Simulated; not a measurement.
Write the native input for the program that does the following.

```yaml
Task: relaxation of cell and atoms
Functional: PBEsol
Potentials_or_basis: built-in PAW
Cutoff: "420 eV (not typed: the program's choice for these potentials)"
k_mesh: 7 × 7 × 7
Occupations: fermi-dirac, width 0.05 eV
Spin: no spin polarisation
Target_pressure_GPa: 0
```

Cu3Pt:

```xyz
4
Lattice="3.7100 0.0000 0.0000 0.0000 3.7100 0.0000 0.0000 0.0000 3.7100" Properties=species:S:1:pos:R:3 pbc="T T T"
Pt    0.0000    0.0000    0.0000
Cu    1.8550    1.8550    0.0000
Cu    1.8550    0.0000    1.8550
Cu    0.0000    1.8550    1.8550
```

These files were run (other wordings do the same):

input.yaml

```yaml
crystal:
  lattice:
    - [3.71, 0.0, 0.0]
    - [0.0, 3.71, 0.0]
    - [0.0, 0.0, 3.71]
  atoms:
    - { symbol: Pt, position: [0.0, 0.0, 0.0] }
    - { symbol: Cu, position: [0.5, 0.5, 0.0] }
    - { symbol: Cu, position: [0.5, 0.0, 0.5] }
    - { symbol: Cu, position: [0.0, 0.5, 0.5] }
hamiltonian:
  xc: pbesol
  pseudopotentials: { kind: paw }
kpoints:
  mp_grid: { grid: [7, 7, 7] }
scf:
  occupations: { method: fermi_dirac, width: 0.05 }
output:
  forces: true
  stress: true
  eigenvalues: true
  write_density: true
  write_potential: true
  elf: true
  volumetric_format: npy
relax:
  f_tol: 0.01
  max_steps: 40
  cell: { stress_tol: 0.05 }
```

Potentials or basis: built-in PAW.

The run is started by

```console
$ dft run input.yaml --threads 2 --pin off --max-ram 5632MiB --backend cpu --events-out ev --progress --plain --runs-dir out
```

Results of the run:

```
Relaxed volume                         : 12.34 Å³/atom
Relaxed cell                           : a = 3.669 Å, b = 3.669 Å, c = 3.669 Å, α = 90.00°, β = 90.00°, γ = 90.00°
Space group after relaxing (to 0.05 Å) : Pm-3m (No. 221)
Energy gained by relaxing              : 8.3 meV/atom
Ionic steps                            : 6
Pressure after relaxing                : 0.0 GPa
Band gap on the k mesh                 : none (metal or under the smearing width)
```

Caveat: the plane-wave basis is chosen anew once the cell has moved, so the energies of steps on either side of that aren't comparable; the PAW data sets come from PBE, with cores solved anew for the run's functional, which leaves a small shift of forces and pressure.

Wall time 20 s on 2 threads of Intel(R) Xeon(R) Processor @ 2.50GHz (Skylake/Cascade Lake), on a shared host, peak memory 0.4 GiB.
